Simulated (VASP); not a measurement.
Write the native input for VASP 6.6.1 that does the following.

| Item | Value |
| --- | --- |
| Task | relaxation of cell and atoms |
| Functional | PBE |
| Potentials or basis | VASP PAW PBE potentials, release 64 (Mg, Te) |
| Cutoff | 520 eV |
| k mesh | 7 × 7 × 4 |
| Occupations | gaussian, width 0.1 eV |
| Spin | no spin polarisation |
| Further INCAR settings | ALGO = Normal; EDIFF = 1e-07; IBRION = 2; POTIM = 0.3; EDIFFG = -0.005; NSW = 60; ISIF = 3 |

The structure of MgTe lies in POSCAR:

```
MgTe                                    
1.0
    4.6087514471      0.0000000000     -0.0000000000
   -2.3043757236      3.9912958381      0.0000000000
    0.0000000000      0.0000000000      7.5001188181
  Mg              Te            
     2     2
Direct
     0.3333333300000021    0.6666666699999979    0.0044226997030167
     0.6666666699999979    0.3333333300000021    0.5044226997030167
     0.3333333300000021    0.6666666699999979    0.3805773002969813
     0.6666666699999979    0.3333333300000021    0.8805773002969813
```

One way to write it, as run:

INCAR

```
SYSTEM = MgTe
ALGO = Normal
EDIFF = 1E-7
EDIFFG = -0.005
ENCUT = 520
GGA = PE
IBRION = 2
ISIF = 3
ISMEAR = 0
LASPH = .True.
LCHARG = .False.
LREAL = .False.
LWAVE = .False.
NELM = 120
NSW = 60
POTIM = 0.3
PREC = Accurate
SIGMA = 0.1
```

KPOINTS

```
k-points
0
Gamma
  7 7 4
  0 0 0
```

Potentials or basis: VASP PAW PBE potentials, release 64 (Mg, Te).

The run is started by

```sh
$ cat potpaw_PBE.64/Mg/POTCAR potpaw_PBE.64/Te/POTCAR > POTCAR
$ mpirun -np 1 vasp_std > vasp.out
```

It gave:

- Relaxed volume: 34.48 Å³/atom
- Relaxed cell: a = 4.608 Å, b = 4.608 Å, c = 7.500 Å, α = 90.00°, β = 90.00°, γ = 120.00°
- Space group after relaxing (to 0.05 Å): P6_3mc (No. 186)
- Energy gained by relaxing: 0.0 meV/atom
- Ionic steps: 2
- Pressure after relaxing: 0.0 GPa
- Largest force after relaxing: 0.004 eV/Å
- Band gap on the k mesh: 2.36 eV, direct

Caveat: spin-orbit coupling is left out, which moves the levels of the heavy elements.

It took 22 s on 1 thread of Intel(R) Xeon(R) 6975P-C (Granite Rapids), with other jobs on the host, peak memory 0.27 GiB.
